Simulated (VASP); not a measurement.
# ZrH (P4_2/mmc) in VASP: further runs

One crystal, ZrH, is run at these levels: PBE; tasks: density of states, electric field gradients.

Everything below comes from runs of VASP 6.6.1. Logs are shortened: lines on timing, memory, paths and dates and some standing lists are left out, and cuts for length are marked.

## 1. Starting point

The structure is tetragonal, space group P4_2/mmc (No. 131). Conventional cell: a = 3.243 Å, b = 3.243 Å, c = 4.948 Å, α = 90.00°, β = 90.00°, γ = 90.00°. Zr (site symmetry mmm) is surrounded by 4 H at 2.04 Å. Around H (site symmetry -4m2) lie 4 Zr at 2.04 Å.

## 2. Density of states, PBE

Contents of POSCAR:

```
ZrH
1.0
    3.2427916985      0.0000000000      0.0000000000
    0.0000000000      3.2427916985      0.0000000000
    0.0000000000      0.0000000000      4.9480000000
Zr H
2 2
Direct
    0.0000000000      0.5000000000      0.0000000000
    0.5000000000      0.0000000000      0.5000000000
    0.0000000000      0.0000000000      0.7500000000
    0.0000000000      0.0000000000      0.2500000000
```

Contents of INCAR.step1:

```
ALGO = Normal
EDIFF = 1E-7
ENCUT = 520
GGA = PE
ISIF = 2
ISMEAR = -1
LASPH = True
LCHARG = True
LMAXMIX = 4
LREAL = False
LWAVE = False
NBANDS = 21
NELM = 100
PREC = Accurate
SIGMA = 0.02
```

Contents of KPOINTS.step1:

```
k-points
0
Gamma
  9 9 6
```

Contents of INCAR.step2:

```
ALGO = Normal
EDIFF = 1E-7
ENCUT = 520
GGA = PE
ICHARG = 11
ISIF = 2
ISMEAR = -5
LASPH = True
LCHARG = False
LMAXMIX = 4
LORBIT = 11
LREAL = False
LWAVE = False
NBANDS = 21
NEDOS = 2001
NELM = 100
PREC = Accurate
SIGMA = 0.02
```

Contents of KPOINTS.step2:

```
k-points
0
Gamma
  14 14 9
```

Potentials or basis: VASP PAW PBE potentials, release 64 (Zr_sv, H).

Launch:

```
cat potpaw_PBE.64/Zr_sv/POTCAR potpaw_PBE.64/H/POTCAR > POTCAR
cp INCAR.step1 INCAR
cp KPOINTS.step1 KPOINTS
mpirun -np 1 vasp_std > vasp.out
cp INCAR.step2 INCAR
cp KPOINTS.step2 KPOINTS
mpirun -np 1 vasp_std > vasp.out
```

OUTCAR:

```text
EDIFF = 1E-7
   ENCUT = 520
   GGA = PE
   ICHARG = 11
   ISIF = 2
   ISMEAR = -5
   LASPH = True
   LORBIT = 11
   LREAL = False
   NELM = 100
   PREC = Accurate

 ion  position               nearest neighbor table
   1  0.000  0.500  0.000-   3 2.04   4 2.04   3 2.04   4 2.04   2 3.37   2 3.37   2 3.37   2 3.37
                             2 3.37   2 3.37   2 3.37   2 3.37
   2  0.500  0.000  0.500-   3 2.04   4 2.04   3 2.04   4 2.04   1 3.37   1 3.37   1 3.37   1 3.37
                             1 3.37   1 3.37   1 3.37   1 3.37
   3  0.000  0.000  0.750-   1 2.04   2 2.04   1 2.04   2 2.04
   4  0.000  0.000  0.250-   1 2.04   2 2.04   1 2.04   2 2.04

  LATTYP: Found a simple tetragonal cell.
 ALAT       =     3.2427916985
 C/A-ratio  =     1.5258457712

  Lattice vectors:

 A1 = (   3.2427916985,   0.0000000000,   0.0000000000)
 A2 = (   0.0000000000,   3.2427916985,   0.0000000000)
 A3 = (   0.0000000000,   0.0000000000,   4.9480000000)

Analysis of symmetry for initial positions (statically):
=====================================================================
 Subroutine PRICEL returns:
 Original cell was already a primitive cell.

 Routine SETGRP: Setting up the symmetry group for a
 simple tetragonal supercell.

 Subroutine GETGRP returns: Found 16 space group operations
 (whereof  8 operations were pure point group operations)
 out of a pool of 16 trial point group operations.

The static configuration has the point symmetry D_2h.
 The point group associated with its full space group is D_4h.

Analysis of symmetry for dynamics (positions and initial velocities):
=====================================================================
 Subroutine PRICEL returns:
 Original cell was already a primitive cell.

 Routine SETGRP: Setting up the symmetry group for a
 simple tetragonal supercell.

 Subroutine GETGRP returns: Found 16 space group operations
 (whereof  8 operations were pure point group operations)
 out of a pool of 16 trial point group operations.

The dynamic configuration has the point symmetry D_2h.
 The point group associated with its full space group is D_4h.

 Subroutine INISYM returns: Found 16 space group operations
 (whereof  8 operations are pure point group operations),
 and found     1 'primitive' translations

----------------------------------------------------------------------------------------

                                     Primitive cell

  volume of cell :      52.0317

  direct lattice vectors                    reciprocal lattice vectors
     3.242791699  0.000000000  0.000000000     0.308376267  0.000000000  0.000000000
     0.000000000  3.242791699  0.000000000     0.000000000  0.308376267  0.000000000
     0.000000000  0.000000000  4.948000000     0.000000000  0.000000000  0.202101859

  length of vectors
     3.242791699  3.242791699  4.948000000     0.308376267  0.308376267  0.202101859

  position of ions in fractional coordinates (direct lattice)
     0.000000000  0.500000000  0.000000000
     0.500000000  0.000000000  0.500000000
     0.000000000  0.000000000  0.750000000
     0.000000000  0.000000000  0.250000000

  ion indices of the primitive-cell ions
   primitive index   ion index
                 1           1
                 2           2
                 3           3
                 4           4

----------------------------------------------------------------------------------------

 KPOINTS: k-points

Automatic generation of k-mesh.
 Grid dimensions read from file:
 generate k-points for:   14   14    9

 Generating k-lattice:

  Cartesian coordinates                     Fractional coordinates (reciprocal lattice)
     0.022026876  0.000000000  0.000000000     0.071428571  0.000000000  0.000000000
     0.000000000  0.022026876  0.000000000     0.000000000  0.071428571  0.000000000
     0.000000000  0.000000000  0.022455762     0.000000000  0.000000000  0.111111111

  Length of vectors
     0.022026876  0.022026876  0.022455762

  Shift w.r.t. Gamma in fractional coordinates (k-lattice)
     0.000000000  0.000000000  0.000000000

 TETIRR: Found   2653 inequivalent tetrahedra from    10584

 Subroutine IBZKPT returns following result:
 ===========================================

 Found    180 irreducible k-points:

 Following reciprocal coordinates:
            Coordinates               Weight
  0.000000  0.000000  0.000000      1.000000
  0.071429  0.000000  0.000000      4.000000
  0.142857  0.000000  0.000000      4.000000
  0.214286  0.000000  0.000000      4.000000
  0.285714  0.000000  0.000000      4.000000
  0.357143  0.000000  0.000000      4.000000
[... 16 lines left out ...]
  0.285714  0.214286  0.000000      8.000000
  0.357143  0.214286  0.000000      8.000000
 [... further k-points ...]
   k-points           NKPTS =    180   k-points in BZ     NKDIM =    180   number of bands    NBANDS=     21
   number of dos      NEDOS =   2001   number of ions     NIONS =      4
   total plane-waves  NPLWV =  23040
   dimension x,y,z NGX =    24 NGY =   24 NGZ =   40
   dimension x,y,z NGXF=    48 NGYF=   48 NGZF=   80
   ions per type =               2   2
   NGX,Y,Z   is equivalent  to a cutoff of  12.30, 12.30, 13.44 a.u.
   NGXF,Y,Z  is equivalent  to a cutoff of  24.61, 24.61, 26.88 a.u.
 SYSTEM =  unknown system
   PREC   = accura    normal or accurate (medium, high low for compatibility)
   ISTART =      0    job   : 0-new  1-cont  2-samecut
   ICHARG =     11    charge: 1-file 2-atom 10-const
   ISPIN  =      1    spin polarized calculation?
   LNONCOLLINEAR =      F non collinear calculations
   LSORBIT =      F    spin-orbit coupling
   LASPH  =      T    aspherical Exc in radial PAW
   ENCUT  =  520.0 eV  38.22 Ry    6.18 a.u.   6.03  6.03  9.20*2*pi/ulx,y,z
   NELM   =    100;   NELMIN=  2; NELMDL=  0     # of ELM steps
   EDIFF  = 0.1E-06   stopping-criterion for ELM
   LREAL  =      F    real-space projection
   EDIFFG = 0.1E-05   stopping-criterion for IOM
   NSW    =      0    number of steps for IOM
   IBRION =     -1    ionic relax: 0-MD 1-quasi-New 2-CG
   NFREE  =      0    steps in history (QN), initial steepest desc. (CG)
   ISIF   =      2    stress and relaxation
   ISYM   =      2    0-nonsym 1-usesym 2-fastsym
   POTIM  = 0.5000    time-step for ionic-motion
   TEBEG  =    0.0;   TEEND  =   0.0 temperature during run
   PSTRESS=    0.0 pullay stress
   NELECT =      26.0000    total number of electrons
   NUPDOWN=      -1.0000    fix difference up-down
   EMIN   =  10.00;   EMAX   =-10.00  energy-range for DOS
   EFERMI =   0.00;   METHOD = LEGACY
   ISMEAR =    -5;   SIGMA  =   0.02  broadening in eV -4-tet -1-fermi 0-gaus
   EFERMI_NEDOS =   21; number of points for ismear=-14 and -15
   IALGO  =     38    algorithm
   IMIX   =      4    mixing-type and parameters
     AMIX     =   0.40;   BMIX     =  1.00
     AMIX_MAG =   1.60;   BMIX_MAG =  1.00
  volume/ion in A,a.u.               =      13.01        87.78
  Fermi-wavevector in a.u.,A,eV,Ry     =   1.299102  2.454947 22.962100  1.687667
  Thomas-Fermi vector in A             =   2.430388
   LORBIT       =     11    0 simple, 1 ext, 2 COOP (PROOUT), +10 PAW based schemes
   GGA     = PE    functional components
   LHFCALC =     F    Hartree Fock is set to
   AEXX    =    0.0000 exact exchange contribution
   IVDW    =     0    specifies the selected vdW correction
   LEPSILON=     F    determine dielectric tensor
   LRPA    =     F    only Hartree local field effects (RPA)
 non-spin polarized calculation
 Fermi weights with tetrahedron method with Bloechl corrections
  energy-cutoff  :      520.00
  volume of cell :       52.03
 maximum number of plane-waves:      1426

 number of electron      25.9999998 magnetization

 Free energy of the ion-electron system (eV)
  ---------------------------------------------------
  ext. energy  EPLUGINS =         0.00000000
  ---------------------------------------------------
  free energy    TOTEN  =       -25.53002789 eV

  energy without entropy =      -25.53002789  energy(sigma->0) =      -25.53002789

 E-fermi :   8.2750     XC(G=0): -11.0326

 val. band max:        8.3012212225   @ k =   0.3571   0.0714   0.4444
 cond. band min:       8.2385382329   @ k =   0.2857   0.2857   0.3333
 fundamental gap:     -0.0626829896
 Fermi energy:         8.2749666381

 k-point     1 :       0.0000    0.0000    0.0000
  band No.  band energies     occupation
      1     -40.7016      2.00000
      2     -40.5952      2.00000
      3     -19.0572      2.00000
      4     -18.5772      2.00000
      5     -18.5772      2.00000
      6     -18.3641      2.00000
[... 13 lines left out ...]
     20      12.9575      0.00000
     21      14.3992      0.00000

 k-point     2 :       0.0714    0.0000    0.0000
  band No.  band energies     occupation
      1     -40.6982      2.00000
      2     -40.5944      2.00000
      3     -19.0458      2.00000
      4     -18.6020      2.00000
      5     -18.5731      2.00000
      6     -18.3749      2.00000
[... 13 lines left out ...]
     20      12.9165      0.00000
     21      14.7761      0.00000

 k-point     3 :       0.1429    0.0000    0.0000
  band No.  band energies     occupation
      1     -40.6884      2.00000
      2     -40.5924      2.00000
      3     -19.0123      2.00000
      4     -18.6713      2.00000
      5     -18.5616      2.00000
      6     -18.4489      2.00000
[... 13 lines left out ...]
     20      13.0551      0.00000
     21      15.3174      0.00000
[... 457 lines left out ...]
 k-point    23 :       0.2857    0.2143    0.0000
  band No.  band energies     occupation
      1     -40.6324      2.00000
      2     -40.5800      2.00000
      3     -18.9134      2.00000
      4     -18.8191      2.00000
      5     -18.6952      2.00000
      6     -18.6634      2.00000
[... 13 lines left out ...]
     20      14.5893      0.00000
     21      14.9084      0.00000

 k-point    24 :       0.3571    0.2143    0.0000
  band No.  band energies     occupation
      1     -40.6160      2.00000
      2     -40.5794      2.00000
      3     -19.0048      2.00000
      4     -18.7791      2.00000
      5     -18.7547      2.00000
      6     -18.6549      2.00000
[... 13 lines left out ...]
     20      14.5044      0.00000
     21      15.3040      0.00000

 [... further k-points ...]

------------------------ aborting loop because EDIFF is reached ----------------------------------------

  FORCE on cell =-STRESS in cart. coord.  units (eV):
  Direction    XX          YY          ZZ          XY          YZ          ZX
  --------------------------------------------------------------------------------------
  -------------------------------------------------------------------------------------
  Total        0.1310659      0.1310659      0.7902921      0.0000000      0.0000000      0.0000000
  in kB        4.0358265      4.0358265     24.3349475      0.0000000      0.0000000      0.0000000
  external PRESSURE =      10.8022002 kB  Pullay stress =       0.0000000 kB

 VOLUME and BASIS-vectors are now :
 -----------------------------------------------------------------------------
  energy-cutoff  :      520.00
  volume of cell :       52.03
      direct lattice vectors                 reciprocal lattice vectors
     3.242791699  0.000000000  0.000000000     0.308376267  0.000000000  0.000000000
     0.000000000  3.242791699  0.000000000     0.000000000  0.308376267  0.000000000
     0.000000000  0.000000000  4.948000000     0.000000000  0.000000000  0.202101859

 POSITION                                       TOTAL-FORCE (eV/Angst)
 -----------------------------------------------------------------------------------
      0.00000      1.62140      0.00000         0.000000      0.000000     -0.000000
      1.62140      0.00000      2.47400         0.000000      0.000000     -0.000000
      0.00000      0.00000      3.71100         0.000000      0.000000      0.000000
      0.00000      0.00000      1.23700         0.000000      0.000000      0.000000
 -----------------------------------------------------------------------------------
    total drift:                                0.000000      0.000000     -0.000000

  FREE ENERGIE OF THE ION-ELECTRON SYSTEM (eV)
  ---------------------------------------------------
  free  energy   TOTEN  =       -25.5300278852 eV

  energy  without entropy=      -25.5300278852  energy(sigma->0) =      -25.53002789

 total charge

# of ion       s       p       d       tot
------------------------------------------
    1        2.181   5.992   1.589   9.762
    2        2.181   5.992   1.589   9.762
    3        0.593   0.016   0.000   0.609
    4        0.593   0.016   0.000   0.609
--------------------------------------------------
tot          5.548  12.016   3.178  20.742
```

Wall time 1.9 min (1 thread of Intel Xeon Platinum 8488C (Sapphire Rapids), shared host); peak memory 0.28 GiB.

What came out:

```
Valence electrons inside the program's atomic spheres : Zr 9.76; H 0.61
```

States per cell in windows of 1 eV (zero at the Fermi level; states under -8 eV left out):
| from (eV) | total | Zr1_d | Zr2_d | H3_s | H4_s | Zr1_s | Zr2_s |
| --- | --- | --- | --- | --- | --- | --- | --- |
| -8.0 | 0.67 | 0.04 | 0.04 | 0.08 | 0.08 | 0.04 | 0.04 |
| -7.0 | 1.27 | 0.12 | 0.12 | 0.17 | 0.17 | 0.04 | 0.04 |
| -6.0 | 1.44 | 0.10 | 0.10 | 0.21 | 0.21 | 0.02 | 0.02 |
| -5.0 | 0.54 | 0.03 | 0.03 | 0.08 | 0.08 | 0.01 | 0.01 |
| -4.0 | 0.01 | 0.00 | 0.00 | 0.00 | 0.00 | 0.00 | 0.00 |
| -3.0 | 1.41 | 0.27 | 0.27 | 0.01 | 0.01 | 0.04 | 0.04 |
| -2.0 | 2.59 | 0.55 | 0.55 | 0.01 | 0.01 | 0.03 | 0.03 |
| -1.0 | 2.00 | 0.48 | 0.48 | 0.00 | 0.00 | 0.01 | 0.01 |
| 0.0 | 2.44 | 0.75 | 0.75 | 0.00 | 0.00 | 0.01 | 0.01 |
| 1.0 | 2.59 | 0.88 | 0.88 | 0.00 | 0.00 | 0.01 | 0.01 |
| 2.0 | 2.23 | 0.81 | 0.81 | 0.00 | 0.00 | 0.01 | 0.01 |
| 3.0 | 2.66 | 1.06 | 1.06 | 0.00 | 0.00 | 0.01 | 0.01 |
| 4.0 | 2.59 | 1.08 | 1.08 | 0.01 | 0.01 | 0.01 | 0.01 |
| 5.0 | 1.36 | 0.42 | 0.42 | 0.02 | 0.02 | 0.03 | 0.03 |
| 6.0 | 1.14 | 0.21 | 0.21 | 0.04 | 0.04 | 0.06 | 0.06 |
| 7.0 | 1.01 | 0.19 | 0.19 | 0.04 | 0.04 | 0.06 | 0.06 |

Caveat: tetrahedron occupations give inexact forces and stress in metals.

[end of part 1 of 2]
